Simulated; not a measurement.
# Be3N2 (P-3m1): convergence with k mesh

Aim: find how far k mesh must go before the results for Be3N2 settle, at PBEsol. This setting moves, with any that are tied to it; all else stays.

All numbers are computed with an electronic-structure code; they aren't measurements. Logs are shortened: lines on timing, memory, paths and dates and some standing lists are left out, and cuts for length are marked.

### Step 1. The structure

Symmetry: P-3m1, No. 164, trigonal system. Conventional cell: a = 2.818 Å, b = 2.818 Å, c = 4.667 Å, α = 90.00°, β = 90.00°, γ = 120.00°. Around N (site symmetry 3m) lie 4 Be at 1.69 to 1.85 Å. Around Be (site symmetry 3m) lie 4 N at 1.69 to 1.85 Å. Be (site symmetry -3m) has 6 N at 2.01 Å and 6 Be at 2.31 Å as nearest neighbours.

The cell comes from a database or a generator and needn't be the stable form of this composition.

### Step 2. With k mesh 3 × 3 × 2

File input.yaml:

```yaml
crystal:
  lattice:
    - [2.817777714, 0.0, 0.0]
    - [-1.408888857, 2.4402670826, 0.0]
    - [0.0, 0.0, 4.667022]
  atoms:
    - { symbol: "N", position: [0.6666666667, 0.3333333333, 0.252942] }
    - { symbol: "N", position: [0.3333333333, 0.6666666667, 0.747058] }
    - { symbol: Be, position: [0.3333333333, 0.6666666667, 0.350367] }
    - { symbol: Be, position: [0.6666666667, 0.3333333333, 0.649633] }
    - { symbol: Be, position: [0.0, 0.0, 0.0] }
hamiltonian:
  xc: pbesol
  pseudopotentials: { kind: paw }
kpoints:
  mp_grid: { grid: [3, 3, 2] }
scf:
  occupations: { method: cold, width: 0.05 }
output:
  forces: true
  stress: true
  eigenvalues: true
```

Potentials or basis: built-in PAW.

Command:

```sh
dft run input.yaml --threads 2 --pin off --max-ram 5632MiB --backend cpu --events-out ev --progress --plain --runs-dir out
```

Run time: 0.49 s. Hardware: 2 threads of Arm Neoverse N1, shared host; peak memory 0.24 GiB.

What came out:

```
Free energy            : -1032.5961 eV
Pressure               : -3.5 GPa
Largest force          : 0.155 eV/Å
Band gap on the k mesh : 4.99 eV, indirect (least direct gap 6.34 eV)
```

### Step 3. With k mesh 4 × 4 × 2

Edit input.yaml of step 2 so:

```diff
@@ -15,3 +15,3 @@
 kpoints:
-  mp_grid: { grid: [3, 3, 2] }
+  mp_grid: { grid: [4, 4, 2] }
 scf:
```

Potentials or basis: built-in PAW.

Command:

```sh
dft run input.yaml --threads 2 --pin off --max-ram 5632MiB --backend cpu --events-out ev --progress --plain --runs-dir out
```

It took 0.54 s on 2 threads of Arm Neoverse N1, shared host; peak memory 0.24 GiB.

Results:

```
Free energy            : -1032.7708 eV
Pressure               : -3.6 GPa
Largest force          : 0.016 eV/Å
Band gap on the k mesh : 4.22 eV, indirect (least direct gap 6.35 eV)
```

### Step 4. With k mesh 5 × 5 × 3

Edit input.yaml of step 3 so:

```diff
@@ -15,3 +15,3 @@
 kpoints:
-  mp_grid: { grid: [4, 4, 2] }
+  mp_grid: { grid: [5, 5, 3] }
 scf:
```

Command:

```sh
dft run input.yaml --threads 2 --pin off --max-ram 5632MiB --backend cpu --events-out ev --progress --plain --runs-dir out
```

Run time: 0.61 s. Hardware: 2 threads of Arm Neoverse N1, shared host; peak memory 0.25 GiB.

What came out:

* Free energy: -1032.7886 eV
* Pressure: -3.5 GPa
* Largest force: 0.016 eV/Å
* Band gap on the k mesh: 4.31 eV, indirect (least direct gap 5.81 eV)

### Step 5. With k mesh 6 × 6 × 3

Edit input.yaml of step 4 so:

```diff
@@ -15,3 +15,3 @@
 kpoints:
-  mp_grid: { grid: [5, 5, 3] }
+  mp_grid: { grid: [6, 6, 3] }
 scf:
```

Command:

```sh
dft run input.yaml --threads 2 --pin off --max-ram 5632MiB --backend cpu --events-out ev --progress --plain --runs-dir out
```

Run time: 0.71 s. Hardware: 2 threads of Arm Neoverse N1, shared host; peak memory 0.25 GiB.

What came out:

```yaml
Free_energy: -1032.7951 eV
Pressure: -3.5 GPa
Largest_force: 0.023 eV/Å
Band_gap_on_the_k_mesh: 4.38 eV, indirect (least direct gap 6.16 eV)
```

### Step 6. With k mesh 8 × 8 × 4

Edit input.yaml of step 5 so:

```diff
@@ -15,3 +15,3 @@
 kpoints:
-  mp_grid: { grid: [6, 6, 3] }
+  mp_grid: { grid: [8, 8, 4] }
 scf:
```

Potentials or basis: built-in PAW.

Command:

```sh
dft run input.yaml --threads 2 --pin off --max-ram 5632MiB --backend cpu --events-out ev --progress --plain --runs-dir out
```

It took 1 s on 2 threads of Arm Neoverse N1, shared host; peak memory 0.27 GiB.

It converged, with:

| Item | Value |
| --- | --- |
| Free energy | -1032.8001 eV |
| Pressure | -3.5 GPa |
| Largest force | 0.025 eV/Å |
| Band gap on the k mesh | 4.20 eV, indirect (least direct gap 5.96 eV) |

### Step 7. With k mesh 10 × 10 × 5

Edit input.yaml of step 6 so:

```diff
@@ -15,3 +15,3 @@
 kpoints:
-  mp_grid: { grid: [8, 8, 4] }
+  mp_grid: { grid: [10, 10, 5] }
 scf:
```

Command:

```sh
dft run input.yaml --threads 2 --pin off --max-ram 5632MiB --backend cpu --events-out ev --progress --plain --runs-dir out
```

Run time: 1.4 s. Hardware: 2 threads of Arm Neoverse N1, shared host; peak memory 0.29 GiB.

Results (log left out):

```
Free energy            : -1032.7999 eV
Pressure               : -3.5 GPa
Largest force          : 0.025 eV/Å
Band gap on the k mesh : 4.22 eV, indirect (least direct gap 6.07 eV)
```

### Step 8. With k mesh 12 × 12 × 7

Edit input.yaml of step 7 so:

```diff
@@ -15,3 +15,3 @@
 kpoints:
-  mp_grid: { grid: [10, 10, 5] }
+  mp_grid: { grid: [12, 12, 7] }
 scf:
```

Command:

```sh
dft run input.yaml --threads 2 --pin off --max-ram 5632MiB --backend cpu --events-out ev --progress --plain --runs-dir out
```

It took 2.5 s on 2 threads of Arm Neoverse N1, shared host; peak memory 0.31 GiB.

The run converged. Its results:

| Property | Result |
| --- | --- |
| Free energy | -1032.8000 eV |
| Pressure | -3.5 GPa |
| Largest force | 0.025 eV/Å |
| Band gap on the k mesh | 4.19 eV, indirect (least direct gap 5.92 eV) |

### Step 9. With k mesh 15 × 15 × 8

Edit input.yaml of step 8 so:

```diff
@@ -15,3 +15,3 @@
 kpoints:
-  mp_grid: { grid: [12, 12, 7] }
+  mp_grid: { grid: [15, 15, 8] }
 scf:
```

Potentials or basis: built-in PAW.

Command:

```sh
dft run input.yaml --threads 2 --pin off --max-ram 5632MiB --backend cpu --events-out ev --progress --plain --runs-dir out
```

It took 4 s on 2 threads of Arm Neoverse N1, shared host; peak memory 0.33 GiB.

The run converged. Its results:

```yaml
Free_energy: -1032.8000 eV
Pressure: -3.5 GPa
Largest_force: 0.025 eV/Å
Band_gap_on_the_k_mesh: 4.14 eV, indirect (least direct gap 5.90 eV)
```

### Step 10. With k mesh 18 × 18 × 9

Edit input.yaml of step 9 so:

```diff
@@ -15,3 +15,3 @@
 kpoints:
-  mp_grid: { grid: [15, 15, 8] }
+  mp_grid: { grid: [18, 18, 9] }
 scf:
```

Potentials or basis: built-in PAW.

Command:

```sh
dft run input.yaml --threads 2 --pin off --max-ram 5632MiB --backend cpu --events-out ev --progress --plain --runs-dir out
```

What it wrote:

```text
Warning: RAYON_NUM_THREADS=2 ignored (pool sized by the plan → 2); use --threads N
Engine: dft, aarch64-unknown-linux-gnu
Pseudopotentials: kind: paw
Pseudopotential: N, paw, valence charge 5, recommended cutoff 420 eV (normal), N.paw
Pseudopotential: Be, paw, valence charge 2, recommended cutoff 420 eV (normal), Be.paw
Functional definition: PBEsol
  exchange = pbesol_x
  correlation = pbesol_c
Crystal: 5 atoms, lattice volume = 32.091 Å³
Basis set: ecut = 420 eV, 627 PW (Γ), exchange–correlation on 40×40×64 points (8 copies of the dense FFT grid, shifted against one another)
Bands: 13, of which v1, the nominal top of the filled ones, is band 8 counted from 1 (7 counted from 0)
Symmetry: 12 space group operations
Space group: P-3m1 (ITA 164), of the structure as read, at distance tolerance 3.2e-5 Å
k-points: 293 of 2916
Non-local potential: N, projectors of the file, l = 0: 2, l = 1: 2, l = 2: 1
Non-local potential: Be, projectors of the file, l = 0: 2, l = 1: 2, l = 2: 1
PAW form: soft (Blöchl's): semilocal exchange-correlation on the pseudo side does not see the compensation charge
PAW frozen core: N, regenerated for the run's functional, and the local potential with it (the file was generated under x = pbe(κ = 0.804, μ = 0.2195149727645171), c = pbe(β = 0.06672455060314922))
PAW frozen core: Be, regenerated for the run's functional, and the local potential with it (the file was generated under x = pbe(κ = 0.804, μ = 0.2195149727645171), c = pbe(β = 0.06672455060314922))
PAW one-centre angular grid: N, 110 points (default); XC on 64 Gauss nodes
PAW one-centre angular grid: Be, 110 points (default); XC on 64 Gauss nodes
Initial density: superposition of atomic densities (neutral atoms: chi_scale 0, normalization atom), corrected by the library's trained network
Initial wavefunctions: pseudopotential atomic-orbital guess
Functional: x = pbesol(κ = 0.804, μ = 0.12345679012345678), c = pbesol(β = 0.046)
SCF iter   1: F=—  HF=-1032.809943 eV  |F-HF|=—  |Δ(HF+E_count)|=         —  Δρ=1.01e-2  dr2=3.28e-2  ethr=1.77e-3  ⟨swp⟩=5.4  Hψ=23357  notcnv=0
preconditioner: auto → none  [insulator: Δε(μ)=4.065 eV  Ē_g=14.825 eV  σ=0.050 eV  W_gap=1.00  n_scr=2 (ndim 8)  ℏωp=26.2 eV  f_vac=0.000  D(μ)=0.00/eV (n_scr^D=0)  ε∞_Penn≈4.1]
SCF iter   2: F=—  HF=-1032.800406 eV  |F-HF|=—  |Δ(HF+E_count)|=   9.54e-3  S|Δr|=    0.00e0  Δρ=1.94e-3  dr2=1.47e-3  ethr=2.05e-4  ⟨swp⟩=3.0  Hψ=9190  notcnv=0  defer=292
SCF iter   3: F=—  HF=-1032.799996 eV  |F-HF|=—  |Δ(HF+E_count)|=   4.10e-4  S|Δr|=    0.00e0  Δρ=7.62e-4  dr2=1.64e-4  ethr=9.18e-6  ⟨swp⟩=2.1  Hψ=4983  notcnv=0
automatic band count: iteration 3 solves 12 bands in place of 13: the levels show a gap, and the empty bands left out lie too high to hold charge; the band table lists the bands solved (type scf.n_extra_bands for more)
SCF iter   4: F=—  HF=-1032.799949 eV  |F-HF|=—  |Δ(HF+E_count)|=   4.62e-5  S|Δr|=    0.00e0  Δρ=2.91e-4  dr2=1.25e-5  ethr=1.03e-6  ⟨swp⟩=2.8  Hψ=5460  notcnv=0
SCF iter   5: F=—  HF=-1032.799999 eV  |F-HF|=—  |Δ(HF+E_count)|=   4.95e-5  S|Δr|=    0.00e0  Δρ=1.50e-5  dr2=3.52e-8  ethr=6.25e-10  ⟨swp⟩=3.3  Hψ=14790  notcnv=0
SCF iter   6: F=-1032.799999 eV  HF=-1032.799999 eV  |F-HF|=1.63e-10  |Δ(HF+E_count)|=   2.11e-9  S|Δr|=    0.00e0  Δρ=1.60e-6  dr2=4.58e-10  ethr=2.20e-10  ⟨swp⟩=1.3  Hψ=10693  notcnv=0
SCF 1 converged in 6 iterations: F = -1032.799999 eV  dr2 = 4.58e-10
SCF converged after 6 iterations
Stability not checked: this state was not tested for a lower state beside it, because cold or Methfessel-Paxton smearing, or corrected tetrahedra, fill the levels in a way that the test cannot read (fill_not_monotonic; see scf.lower_state_search)
Free energy (F): -1032.799999 eV
Harris-Foulkes:  -1032.799999 eV  (|F-HF|=1.63e-10)
Internal energy: -1032.799999 eV  (E = F + TS)
E sigma→0 (E₀):  -1032.799999 eV
Fermi energy:    11.264916 eV
Step filling:    the computed levels leave a gap of 4.1711 eV = 83.4 smearing widths at the electron count; against every level under it full and every level over it empty, smearing changes F+E_penalty+E_count by +0.00e0 meV and its σ→0 estimate by +0.00e0 meV
--- Per-component energies (eV) ---
  E_band       = 41.021006
  E_kinetic    = 331.592120
  E_local      = -370.099294  (includes V_loc(G=0)·N_el)
  E_nonlocal   = 103.977266
  E_hartree    = 118.473352
  E_xc         = -180.954927
  E_vxc        = -218.529486  (∫ρ·V_xc dr)
  E_paw        = -417.036902  (= ΣΔE_a)
  E_vpaw       = -42.866280  (= ΣTr[D̂ρ^β])
  E_aug_tail   = 0.000190  (compensation charges beyond the density's cutoff)
  E_ewald      = -618.836594
  E_core_change = 0.084792  (= ΣΔE_core)
  E_smearing   = -0.000000  (= −TS)
  E_closure    = -0.000000  (closes the sum)
  Σ components = -1032.799999   (vs F -1032.799999, Δ=0.00e0)
--- Forces (eV/Å), atoms counted from 1 ---
  atom   1  N      0.00000000    -0.00000000    -0.02523123
  atom   2  N      0.00000000     0.00000000     0.02523123
  atom   3  Be     0.00000000    -0.00000000     0.02027527
  atom   4  Be     0.00000000     0.00000000    -0.02027527
  atom   5  Be    -0.00000000     0.00000000     0.00000000
  max |Σ_I F_I| component: 3.47e-18 eV/Å
--- Stress (GPa, compression-positive) ---
       -3.390815       0.000000       0.000000
       -0.000000      -3.390815       0.000000
        0.000000       0.000000      -3.663436
  P = ⅓ Tr σ = -3.4817 GPa (-34.817 kbar)
--- Band table (eV; the first three rows and the last of 293) ---
  k-point 0: bands = ["-7.9473", "-5.3416", "0.8519", "7.6692", "7.6692", "8.7864", "8.7864", "9.0921", "15.4413", "16.2259", "17.4407", "17.4407"]
  k-point 1: bands = ["-7.8961", "-5.4775", "1.0953", "7.6907", "7.6907", "8.7394", "8.7676", "8.7676", "15.6192", "16.2389", "17.3848", "17.3848"]
  k-point 2: bands = ["-7.7438", "-5.8252", "1.7603", "7.7496", "7.7496", "7.8387", "8.7158", "8.7158", "15.8076", "16.5238", "17.2559", "17.2559"]
  k-point 292: bands = ["-4.6596", "-4.6596", "2.0744", "2.9654", "2.9654", "3.3794", "7.6079", "7.6079", "15.6475", "15.6475", "16.4590", "18.4721"]
```

Wall time 6 s (2 threads of Arm Neoverse N1, shared host); peak memory 0.37 GiB.

What came out:

```
Free energy            : -1032.8000 eV
Pressure               : -3.5 GPa
Largest force          : 0.025 eV/Å
Band gap on the k mesh : 4.17 eV, indirect (least direct gap 5.83 eV)
```

### Step 11. Result

```csv
k mesh,"energy less the tightest run, at zero smearing (meV/atom)",pressure (GPa),largest force (eV/Å),gap on the mesh (eV),SCF cycles,CPU time (s),peak memory (GiB)
3 × 3 × 2,40.77,-3.50,0.155,4.988,6,0.81,0.24
4 × 4 × 2,5.83,-3.59,0.016,4.217,6,0.91,0.24
5 × 5 × 3,2.29,-3.51,0.016,4.314,6,1,0.25
6 × 6 × 3,0.98,-3.48,0.023,4.380,6,1.2,0.25
8 × 8 × 4,-0.02,-3.48,0.025,4.202,6,1.9,0.27
10 × 10 × 5,0.02,-3.48,0.025,4.216,6,2.7,0.29
12 × 12 × 7,0.00,-3.48,0.025,4.192,6,4.8,0.31
15 × 15 × 8,0.00,-3.48,0.025,4.144,6,7.8,0.33
18 × 18 × 9,0.00,-3.48,0.025,4.171,6,12,0.37
```

Against the tightest run, the energy stays within 1 meV/atom from 6 × 6 × 3 on; the pressure stays within 0.1 GPa from 5 × 5 × 3 on; the largest force stays within 0.005 eV/Å from 6 × 6 × 3 on. Not settled before the last step: the gap on the mesh (to 0.01 eV). Meshes of other sizes hit other points, so gaps and Fermi surfaces needn't settle smoothly. The tightest run that finished is the yardstick and may itself not be fully converged.

Caveats: odd divisions of the mesh miss points on the zone boundary, where band edges often lie, so the gap on the mesh can be too wide; the PAW data sets come from PBE, with cores solved anew for the run's functional, which leaves a small shift of forces and pressure.
